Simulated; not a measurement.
WO₃: gradients before and after relaxing the atoms

Start: a COD entry, atoms as given.

```cif
data_WO3
_symmetry_space_group_name_H-M 'P4/nmm:1'
_symmetry_Int_Tables_number 129
_cell_length_a 5.5580
_cell_length_b 5.5580
_cell_length_c 3.7450
_cell_angle_alpha 90.000
_cell_angle_beta 90.000
_cell_angle_gamma 90.000
loop_
_atom_site_label
_atom_site_type_symbol
_atom_site_symmetry_multiplicity
_atom_site_Wyckoff_symbol
_atom_site_fract_x
_atom_site_fract_y
_atom_site_fract_z
W W 2 c 0.5000 0.0000 0.9271
O3 O 2 c 0.5000 0.0000 0.4780
O5 O 4 d 0.2500 0.7500 0.0000
```

One atom of each set is listed.

All values are calculated (DFT, PBE, plane waves and PAW, scalar-relativistic, 420 eV cutoff, Γ-centred 6×6×8 k-points, Fermi–Dirac smearing 0.02 eV), not measured.

The largest force at the start is 4.3 eV/Å. Relaxing the ions at fixed cell moves them by 0.249 Å at most (atom 2, W) and 0.130 Å rms. End positions:

W (0.5000, 0.0000, 0.9935)
O3 (0.5000, 0.0000, 0.4989)
O5 (0.2500, 0.7500, 0.0000)

```tsv
site	moved (Å)	first shell before	first shell after	V_zz before (10²¹ V/m²)	η before
W	0.249	6 O at 1.68–2.06 Å	6 O at 1.85–1.97 Å	-28.0	0.00
O3	0.078	2 W at 1.68–2.06 Å, angle 180°	2 W at 1.85–1.89 Å, angle 180°	-0.67	0.00
O5	0.000	2 W at 1.98 Å, angle 180°	2 W at 1.97 Å, angle 180°	6.55	0.52
```

(1) How do the gradients change?

Results:

(1) 

```json
{"site": "W", "V_zz after": "-27.8", "η after": "0.00", "change of V_zz": "+0.20"}
{"site": "O3", "V_zz after": "1.88", "η after": "0.00", "change of V_zz": "+2.55"}
{"site": "O5", "V_zz after": "4.71", "η after": "0.24", "change of V_zz": "-1.84"}
```

The largest change of V_zz is on O3, from -0.67 to 1.88. In per cent, |V_zz| changes by -1 on W, -28 on O (all sites that start above 0.5, bar those whose gradient vanishes or changes sign or whose main axis turns by over 40°). Where |V_zz| stays above 0.1, η moves most on O5, from 0.52 to 0.24. V_zz changes sign on O3 (same axis). Forces this large mark an entry whose positions are poorly determined or wrongly transcribed.

Without spin–orbit coupling the gradients at and beside W can be off by some per cent, at some sites by more.
Before: At this cell the PBE pressure is -2.0 GPa (principal stresses up to 31 GPa in size), so it isn't the equilibrium cell of PBE. The entry's cell may itself be off. The database positions are far from the calculated equilibrium, so these values describe the entry as written and may be far from the real compound's. With a gap of 0.4 eV on this mesh, small gradients can still move by 0.1 × 10²¹ V/m² or more as the k-mesh gets denser.
After: At this cell the PBE pressure is -6 GPa (principal stresses up to 15 GPa in size), so it isn't the equilibrium cell of PBE. The entry's cell may itself be off. With a gap of 0.5 eV on this mesh, the gradients can still move by some per cent as the k-mesh gets denser. The database positions were far from equilibrium, so the relaxed structure may not be the compound's real one.

Time and hardware: of two timed runs behind this (inputs of 8 atoms), the shorter needed 8.7 s of wall time and the longer 27 s, on one thread of Intel Xeon 6975P-C (Granite Rapids). Launch command: `dft run input.yaml --threads 1 --pin off --max-ram 3072MiB --backend cpu --events-out ev --progress --plain --runs-dir out`. The hosts were shared with other jobs. The program was a development build.
